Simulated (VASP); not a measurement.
Here is a VASP 6.6.1 calculation.

Contents of INCAR:

```
ALGO = Normal
BPARAM = 10.0
CPARAM = 0.0093
EDIFF = 1E-6
EDIFFG = -0.01
ENCUT = 400
GGA = PE
GGA_COMPAT = False
IBRION = 2
ISIF = 2
ISMEAR = -1
IVDW_NL = 2
LASPH = True
LCHARG = False
LMAXMIX = 4
LORBIT = 11
LREAL = False
LSORBIT = True
LUSE_VDW = True
LWAVE = False
MAGMOM = 0 0 0 0 0 0 0 0 0
NELM = 100
NSW = 60
PREC = Accurate
SIGMA = 0.05
```

KPOINTS

```
k-points
0
Gamma
  7 7 7
```

POSCAR

```
ZrH2
1.0
   -0.0293360000      2.3943250000      2.3728090000
    2.3789200000     -0.0283410000      2.3718140000
    2.4057810000      2.4201920000     -0.0552020000
Zr H
1 2
Selective dynamics
Direct
    0.0000000000      0.0000000000      0.0000000000  F F F
    0.2500000000      0.2500000000      0.2500000000  T T T
    0.7500000000      0.7500000000      0.7500000000  T T T
```

Potentials or basis: VASP PAW PBE potentials, release 64 (Zr_sv, H_s).

Launch:

```console
$ cat potpaw_PBE.64/Zr_sv/POTCAR potpaw_PBE.64/H_s/POTCAR > POTCAR
$ mpirun -np 1 vasp_ncl > vasp.out
```

(1) Predict the energy gained by relaxing.

## Answers

(1) 0.9 meV/atom.

The VASP run behind this (3 atoms in its input) took 3.3 min of wall time on one MPI rank of AMD EPYC 9R45 (Zen 5). The host was shared with other jobs, which can slow a run.
